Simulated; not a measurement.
Cell and atoms are relaxed with the symmetry kept. Start:

```
Y Mg Ni
1.0
     0.00000    3.47124    3.47124
     3.47124    0.00000    3.47124
     3.47124    3.47124    0.00000
Y Mg Ni
1 1 4
Direct
  0.00000 0.00000 0.00000
  0.25000 0.25000 0.25000
  0.62345 0.62345 0.62345
  0.62345 0.62345 0.12965
  0.12965 0.62345 0.62345
  0.62345 0.12965 0.62345
```

Theory: DFT PBE, scalar-relativistic, plane waves, PAW.

Cutoff 420 eV; k points 10×10×10 on the computed 6-atom cell (Γ-centred); Gaussian smearing, width 0.10 eV; no spin polarisation.

What does it relax to?

The volume increases by 0.41 Å³/atom to 14.35 Å³/atom, and the energy falls by 5.0 meV/atom. Final structure:
Space group F-43m (No. 216). a = 7.010 Å, b = 7.010 Å, c = 7.010 Å, α = 90.00°, β = 90.00°, γ = 90.00°
| atom | site | symmetry | x | y | z |
| --- | --- | --- | --- | --- | --- |
| Y | 4a | -43m | 0.0000 | 0.0000 | 0.0000 |
| Mg | 4d | -43m | 0.2500 | 0.2500 | 0.7500 |
| Ni | 16e | .3m | 0.1238 | 0.3762 | 0.1238 |

Cost: 1 run of about 3.2 core-minutes, on AMD EPYC (Zen 3) (shared hosts).